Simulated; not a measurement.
How settings move the G0W0 gap of Cd2TeSe (P-4m2)

A 4-atom cell of Cd2TeSe (P-4m2) from a materials database, relaxed with r2SCAN; one-shot G0W0 without spin-orbit coupling. The values are computed, spin-unpolarised, and not measurements.

```cif
data_structure
_symmetry_space_group_name_H-M 'P-4m2'
_symmetry_Int_Tables_number 115
_cell_length_a 4.4956
_cell_length_b 4.4956
_cell_length_c 6.3241
_cell_angle_alpha 90.000
_cell_angle_beta 90.000
_cell_angle_gamma 90.000
_cell_volume 127.82
loop_
_atom_site_label
_atom_site_type_symbol
_atom_site_symmetry_multiplicity
_atom_site_Wyckoff_symbol
_atom_site_fract_x
_atom_site_fract_y
_atom_site_fract_z
_atom_site_occupancy
Cd1 Cd 2 g 0.50000 0.00000 0.76782 1
Te1 Te 1 d 0.00000 0.00000 0.50000 1
Se1 Se 1 b 0.50000 0.50000 0.00000 1
```

Gaps are read over the mesh points alone. G0W0 here is at a finite number of bands, screening cutoff and k mesh, not at the basis limit.
```tsv
start	potentials	frequency model	mesh	empty bands	screening cutoff (eV)	Kohn-Sham gap (eV)	G0W0 gap (eV)	rough cost
PBE	PAW	contour deformation	4×4×2	207	80	0.45	0.93	60 core-seconds
PBE	PAW	contour deformation	4×4×2	480	140	0.45	0.95	6 core-minutes
PBE	PAW	contour deformation	4×4×2	883	210	0.45	0.95	22 core-minutes
HSE06	PAW	contour deformation	4×4×2	480	140	1.32	1.55	14 core-minutes
r2SCAN	PAW	contour deformation	4×4×2	480	140	0.92	1.29	7 core-minutes
PBE	PAW	Godby-Needs pole	4×4×2	480	140	0.45	1.04	6 core-minutes
PBE	PAW	contour deformation	4×4×4	207	80	0.45	0.98	2.9 core-minutes
PBE	norm-conserving	contour deformation	4×4×2	480	140	0.45	0.94	11 core-minutes
```

The quasiparticle gap on this mesh is 0.95 eV (direct at Γ), against 0.45 eV from PBE: +0.50 eV. Renormalisation factors Z lie between 0.69 and 0.74.

Raising bands and cutoff together moves the gap by +0.02 eV (80 to 140 eV), then 0.00 eV (140 to 210 eV); the last step is small, which bounds nothing strictly. Starting from HSE06 (1.32 eV against PBE's 0.45 eV) gives 1.55 eV, +0.60 eV from G0W0@PBE at the same screening cutoff. Starting from r2SCAN (0.92 eV against PBE's 0.45 eV) gives 1.29 eV, +0.34 eV from G0W0@PBE at the same screening cutoff. The Godby-Needs plasmon pole differs from contour deformation by +0.09 eV. A 4×4×4 mesh in place of 4×4×2 changes the opening over PBE by +0.05 eV (the gap on the mesh by +0.05 eV). Norm-conserving potentials (wave cutoff 1170 eV against 420 eV) shift the quasiparticle gap by -0.01 eV and the PBE gap by 0.00 eV. On these meshes the dielectric constant comes out too large, which adds an error that these runs don't bound. r2SCAN runs take a wave cutoff of 500 eV.

With a shallow d shell on the cation, G0W0 converges slowly in bands and cutoff, so these values are in doubt.

Hardware used for the timed runs behind this: 2 threads of AMD EPYC 9R45 (Zen 5). The hosts were shared, and the program was a development build.
